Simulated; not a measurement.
# TaF3: the cost of one run

Computed with an electronic-structure code (DFT PBEsol, scalar-relativistic, plane waves, PAW, unless a step's input says otherwise).

2 further runs of the same task are left out: 1 that didn't finish, 1 set aside as unsound or not needed.

### 1 The system as given

It takes space group Pm-3m (No. 221, cubic). The conventional cell has a = 3.901 Å, b = 3.901 Å, c = 3.901 Å, α = 90.00°, β = 90.00°, γ = 90.00°. Ta (site symmetry m-3m) has 6 F at 1.95 Å as nearest neighbours. F (site symmetry 4/mmm) is surrounded by 2 Ta at 1.95 Å.

As a file:

```cif
data_structure
_symmetry_space_group_name_H-M 'P 1'
_symmetry_Int_Tables_number 1
_cell_length_a 3.9012
_cell_length_b 3.9012
_cell_length_c 3.9012
_cell_angle_alpha 90.000
_cell_angle_beta 90.000
_cell_angle_gamma 90.000
_cell_volume 59.37
loop_
_atom_site_label
_atom_site_type_symbol
_atom_site_fract_x
_atom_site_fract_y
_atom_site_fract_z
_atom_site_occupancy
Ta1 Ta 0.00000 0.00000 0.00000 1
F1 F 0.50000 0.00000 0.00000 1
F2 F 0.00000 0.50000 0.00000 1
F3 F 0.00000 0.00000 0.50000 1
```

The structure comes from the Crystallography Open Database.

### 2 A change within the space group

The change: strain xx, yy, zz, yz, xz, xy = +3.2, +3.2, +3.2, +0.0, +0.0, +0.0 %.

Contents of input.yaml:

```yaml
crystal:
  lattice:
    - [4.02525816, 0.0, 0.0]
    - [0.0, 4.02525816, 0.0]
    - [0.0, 0.0, 4.02525816]
  atoms:
    - { symbol: Ta, position: [0.0, 0.0, 0.0] }
    - { symbol: F, position: [0.5, 0.0, 0.0] }
    - { symbol: F, position: [0.0, 0.5, 0.0] }
    - { symbol: F, position: [0.0, 0.0, 0.5] }
basis:
  ecutwfc: 420
kpoints:
  mp_grid: { grid: [12, 12, 12] }
hamiltonian:
  xc: pbesol
scf:
  occupations: { method: gaussian, width: 0.1 }
output:
  forces: true
  stress: true
  eigenvalues: true
```

Run with:

```console
$ dft run input.yaml --threads 1 --pin off --max-ram 1331MiB --backend cpu --events-out ev --progress --plain --runs-dir out
```

Q: Estimate wall time and peak memory on 1 thread of an x86-64 CPU, shared host.

About 10 s, with a peak of 0.4 GiB.
